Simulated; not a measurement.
TiPd: the effect of functional

Crystal: TiPd.

```xyz
2
Lattice="2.8699 0.0000 0.0000 0.0000 2.8699 0.0000 0.0000 0.0000 3.9416" Properties=species:S:1:pos:R:3 pbc="T T T"
Pd    1.4350    1.4350    1.9708
Ti    0.0000    0.0000    0.0000
```

The cell comes from a database or a generator and needn't be the stable form of this composition.

The cell isn't the ideal one: volume scaled by 1.06.

Alike in all runs:

```yaml
Program: an electronic-structure code
Task: single point
Potentials_or_basis: built-in PAW
k_mesh: 9 × 9 × 7
Occupations: fermi-dirac, width 0.05 eV
Spin: no spin polarisation
```

```csv
functional,cutoff,pressure (GPa)
LDA,420 eV (not typed: the program's choice for these potentials),?
PBEsol,420 eV (not typed: the program's choice for these potentials),-12.0
r2SCAN,500 eV (not typed: the program's choice for these potentials),-8.8
```

Problem. What does the run with functional LDA give?

Solution. Pressure -16.6 GPa.

Caveats: the PAW data sets come from PBE, with cores solved anew for the run's functional, which leaves a small shift of forces and pressure.

Wall-clock times with 2 atoms in the input: LDA single point, 2.1 s; PBEsol single point, 2.9 s; r2SCAN single point, 5 s. They ran on one thread of Intel Xeon at 2.3 GHz. The times give a sense of scale, and aren't a controlled comparison. The hosts were shared with other jobs. The program was a development build.
